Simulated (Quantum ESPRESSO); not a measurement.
# CSO in Quantum ESPRESSO: the effect of pseudo set

Crystal: CSO.

```
S O C
1.0
     2.60072   -3.62786    0.00000
     2.60072    3.62786    0.00000
    -0.93099    0.00000    4.14162
S O C
1 1 1
Direct
  0.31168 0.31168 0.99850
  0.78374 0.78374 0.43643
  0.58039 0.58039 0.24835
```

The cell comes from a database or a generator and needn't be the stable form of this composition.

Alike in all runs:

* Program: Quantum ESPRESSO 7.5
* Task: phonons
* Functional: PBEsol
* k mesh: 4 × 4 × 4, shifted
* Occupations: fermi-dirac, width 0.05 eV
* Spin: no spin polarisation

Each run relaxes the cell or the atoms first.

Q: One run gave: highest phonon frequency 2075 cm⁻¹. Which pseudo set did it use?
A. GBRV 1.5 PBEsol
B. PseudoDojo 0.4 SR PBEsol stringent
C. PseudoDojo 0.4.1 SR PBEsol standard

A: A.

```csv
pseudo set,cutoff,highest phonon frequency (cm⁻¹)
GBRV 1.5 PBEsol,612 eV,2075
PseudoDojo 0.4.1 SR PBEsol standard,1143 eV,2037
PseudoDojo 0.4 SR PBEsol stringent,1252 eV,2036
```

Not every run made on this cell is shown here.

Cost: 3 timed runs behind this (PBEsol phonon) took 4.5 to 11 min of wall time each, on 4 MPI ranks of Arm Neoverse V1. The hosts were shared with other jobs.
